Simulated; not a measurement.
**YRh: a fit and a missing row**

YRh, Pm-3m, a = 3.383 Å. The structure is a COD entry; whether it is the stable form wasn't checked. The program: PBEsol, PAW, 420 eV, Γ-centred 12×12×12 mesh on 2 atoms, Gaussian smearing 0.10 eV; no spin polarisation. Symmetry fixes shape and atoms, so the cell is only scaled; pressure is positive in compression.

| V (Å³/atom) | P (GPa) |
| --- | --- |
| 18.204 | 8.61 |
| 18.785 | 3.96 |
| 19.365 | 0.01 |
| 19.946 | -3.36 |
| 20.527 | ? |

Problem. Take V0 = 19.365 Å³/atom, count pressures from its P0 = 0.01 GPa, fit the third-order Birch–Murnaghan form to the other rows, and predict the missing pressure.

Solution. With the Eulerian strain f = ½[(V0/V)^(2/3) − 1] and y = (P − P0)/[3f(1 + 2f)^(5/2)], the form is the line y = B0 + 1.5 B0 (B0′ − 4) f. Rows (f, y): 0.02104, 122.9; 0.01024, 122.2; -0.00976, 120.9. Means f = 0.007173, y = 122.00; Σ(Δf)² = 0.0004884, ΣΔfΔy = 0.03172; the slope is their ratio. y = 121.5 + 64.94 f GPa, so B0 = 121.5 GPa and B0′ = 4 + 2 × (64.94)/(3 × 121.5) = 4.36. At V = 20.527, f = -0.01905, y = 120.26 and P = -6.23 GPa. The run gave -6.23 GPa, the same to the digits shown. The form still works here, 33 % of the fitted range beyond its end.

Wall-clock times with 2 atoms in the input, where recorded: PBEsol single point (4 runs), 2.9 to 4 s each on one thread of Arm Neoverse V1; PBEsol cell relaxation, 9.6 s on 2 threads of Intel Xeon Platinum 8488C (Sapphire Rapids). This isn't a like-for-like benchmark. The hosts were shared, so the times are rough. The program was a development build.
